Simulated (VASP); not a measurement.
Write the native input for VASP 6.6.1 that does the following.

```
Task                   : single point
Functional             : PBE
Potentials or basis    : VASP PAW PBE potentials, release 64 (Nb_pv, K_sv, O)
Cutoff                 : 520 eV
k mesh                 : 7 × 7 × 7
Occupations            : gaussian, width 0.1 eV
Spin                   : no spin polarisation
Further INCAR settings : ALGO = Normal; EDIFF = 1e-06
```

The structure of KNbO3 lies in POSCAR:

```
KNbO3
1.0
    3.9960000000      0.0000000000      0.0000000000
    0.0000000000      3.9960000000      0.0000000000
    0.0000000000      0.0000000000      4.0630000000
Nb K O
1 1 3
Cartesian
    1.9980000000      1.9980000000      2.0315000000
    0.0000000000      0.0000000000      0.0731340000
    0.0000000000      1.9980000000      2.1940200000
    1.9980000000      0.0000000000      2.1940200000
    1.9980000000      1.9980000000      0.1787720000
```

Measurements of this composition are mostly on another form, of space group No. 38.

These files were run (other wordings do the same):

INCAR

```
SYSTEM = KNbO3
ALGO = Normal
EDIFF = 1E-6
ENCUT = 520
GGA = PE
ISIF = 2
ISMEAR = 0
LASPH = .TRUE.
LCHARG = .FALSE.
LREAL = .FALSE.
LWAVE = .FALSE.
NELM = 60
PREC = Accurate
SIGMA = 0.1
```

KPOINTS

```
k-points
0
G
  7 7 7
  0 0 0
```

Potentials or basis: VASP PAW PBE potentials, release 64 (Nb_pv, K_sv, O).

Launch:

```bash
$ cat potpaw_PBE.64/Nb_pv/POTCAR potpaw_PBE.64/K_sv/POTCAR potpaw_PBE.64/O/POTCAR > POTCAR
$ mpirun -np 1 vasp_std > vasp.out
```

Results of the run:

```json
{
  "Pressure": "7.8 GPa",
  "Largest force": "0.599 eV/Å",
  "Band gap on the k mesh": "1.61 eV, indirect (least direct gap 2.30 eV)"
}
```

Caveat: an odd mesh through Γ misses points on the zone boundary, where band edges often lie.

It took 45 s on 1 thread of AMD EPYC 7R13 Processor (Zen 3) (shared host), peak memory 0.18 GiB.
